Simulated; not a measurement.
**NbN: a sublattice moved along a line**

Computed with an electronic-structure code, DFT PBE, scalar-relativistic, plane waves, PAW. Settings: plane waves to 420 eV, k-mesh 18×18×10 (Γ-centred), Gaussian smearing 0.15 eV. No spin polarisation. Energies are free energies at this smearing, counted from the undisturbed cell; pressure is positive in compression.

The starting cell (relaxed at this level; this form isn't the usual structure):

```
CELL_PARAMETERS angstrom
2.98333 0.00000 0.00000
-1.49166 2.58364 0.00000
0.00000 0.00000 5.56874
ATOMIC_POSITIONS crystal
Nb 0.33333 0.66667 0.25000
Nb 0.66667 0.33333 0.75000
N 0.00000 0.00000 0.00000
N 0.00000 0.00000 0.50000
```

Every N atom is moved by x along the Cartesian unit vector (0.577, 0.577, 0.577); the cell and all other atoms stay fixed. The cell is metallic on the mesh throughout.

```
  x (Å)  ΔE (meV/cell) force along x on the moved atoms (eV/Å) pressure (GPa)
-0.1000          111.3                                     2.26             1.6
-0.0500           27.6                                     1.11             0.4
 0.0000            0.0                                     0.00             0.0
 0.0250            6.9                                    -0.55             0.1
 0.0750           62.3                                    -1.67             0.9
 0.0875           85.0                                    -1.96             1.2
```

By symmetry 0.1000 repeats -0.1000, -0.0750 repeats 0.0750, 0.0500 repeats -0.0500, -0.0250 repeats 0.0250 in energy, with the opposite slope along the path.

Cost: 6 runs of about 3.2 core-minutes in all, on AMD EPYC 9R45 (Zen 5) (shared hosts).